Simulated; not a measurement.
GeSe2:

```
Se Ge
1.0
    -2.96832    2.96832    4.78565
     2.96832   -2.96832    4.78565
     2.96832    2.96832   -4.78565
Se Ge
4 2
Direct
  0.11296 0.12500 0.48796
  0.87500 0.36296 0.98796
  0.37500 0.88704 0.01204
  0.63704 0.62500 0.51204
  0.00000 0.00000 0.00000
  0.75000 0.25000 0.50000
```

The cell comes from a database or a generator and needn't be the stable form of this composition.

Base run:

- Program: an electronic-structure code
- Functional: HSE06
- Potentials or basis: built-in PAW
- Cutoff: 420 eV (not typed: the program's choice for these potentials)
- k mesh: 4 × 4 × 4
- Occupations: fermi-dirac, width 0.05 eV
- Spin: no spin polarisation

Its results: band gap on the k mesh 2.55 eV, indirect (least direct gap 2.75 eV); pressure 0.0 GPa; largest force 0.096 eV/Å.

Q: The run is repeated on the same cell with these changes: functional from HSE06 to PBE0. What comes out?

A: Band gap on the k mesh 3.23 eV, indirect (least direct gap 3.40 eV); pressure -0.2 GPa; largest force 0.109 eV/Å.

Caveats: the PAW data sets come from PBE, with cores solved anew for the run's functional, which leaves a small shift of forces and pressure; the thresholds are loose for stress.

Wall time of the runs with 6 atoms in the input: PBE0 band structure, 2.7 min; HSE06 band structure, 2.8 min. They ran on one NVIDIA H100 GPU, with 2 threads of AMD EPYC 7R13 (Zen 3). Each time covers all that its run computed. The hosts were shared, so the times are rough. The program was a development build.
